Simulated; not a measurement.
LaS in the rocksalt structure

**What was measured.** A cell as deposited of cubic LaS (space group Fm-3m), temperature not stated, from the Crystallography Open Database (1970), has a = 5.854 Å and 25.08 Å³/atom.

The computed numbers are results of PBE, scalar-relativistic (no spin polarisation) in a plane-wave PAW code at 420 eV, 10×10×10 k-mesh, Gaussian smearing of 0.05 eV. The datasets are the program's generated set soft_2.

```yaml
crystal:
  lattice:
    - [0.00000, 2.94118, 2.94118]
    - [2.94118, 0.00000, 2.94118]
    - [2.94118, 2.94118, 0.00000]
  atoms:
    - { symbol: La, position: [0.50000, 0.50000, 0.50000] }
    - { symbol: S, position: [0.00000, 0.00000, 0.00000] }
```

The start was a prototype's sites filled with these elements; the Crystallography Open Database holds the compound in this structure.

The cell above was scaled in volume, its shape and atoms being fixed by the lattice's symmetry. Energies are counted from the cell above.

The cell is relaxed to zero pressure at this level.

| V (Å³/atom) | ΔE (meV/atom) | P (GPa) |
| --- | --- | --- |
| 24.04 | 21.4 | 5.2 |
| 24.43 | 11.0 | 3.6 |
| 24.93 | 2.6 | 1.7 |
| 25.44 | 0.0 | 0.0 |
| 25.95 | 2.5 | -1.5 |
| 26.46 | 9.5 | -2.9 |
| 27.22 | 27.6 | -4.7 |
| 27.99 | ? | ? |

Fill in the withheld row.

ΔE (meV/atom): 53.4, P (GPa): -6.2.

What do the points give for the equilibrium volume, the bulk modulus and its pressure derivative (third-order Birch–Murnaghan)?

V0 = 25.44 Å³/atom, B0 = 80 GPa, B0′ = 4.6.

B0·V0 = 80.2 GPa × 25.44 Å³ = 12.74 eV/atom sets the scale: near the minimum ΔE ≈ ½ B0 V0 x², with x = V/V0 − 1, and a pressure of 0.8 GPa squeezes the volume by about 1 %. At the ends of the curve: x = −5.5 % predicts 19.2 meV/atom and the run gives 21.4; x = +10.0 % predicts 63.8 meV/atom and the run gives 53.4. Compression costs more and expansion less than the parabola says, since the crystal stiffens as it shrinks; B0′ measures that.

**Comparison.** The computed cell (5.882 Å, 25.44 Å³/atom) differs from the database's by +1.5 % in volume, about +0.5 % in length. PBE usually overestimates volumes by a few per cent.

For elements this heavy, spin–orbit coupling would shift levels and gaps; it isn't included here. The cell is a metal with an odd number of electrons, and spin polarisation wasn't tried.

Run times: 8 of the runs behind this (PBE single point; inputs of 2 atoms) took 1.9 to 13 s of wall time each (median 2.4 s), on 2 threads of Arm Neoverse N1. Launch command: `dft run input.yaml --threads 2 --pin off --max-ram 3072MiB --backend cpu --events-out ev --progress --plain --runs-dir out`. The hosts were shared with other jobs. The program was a development build.
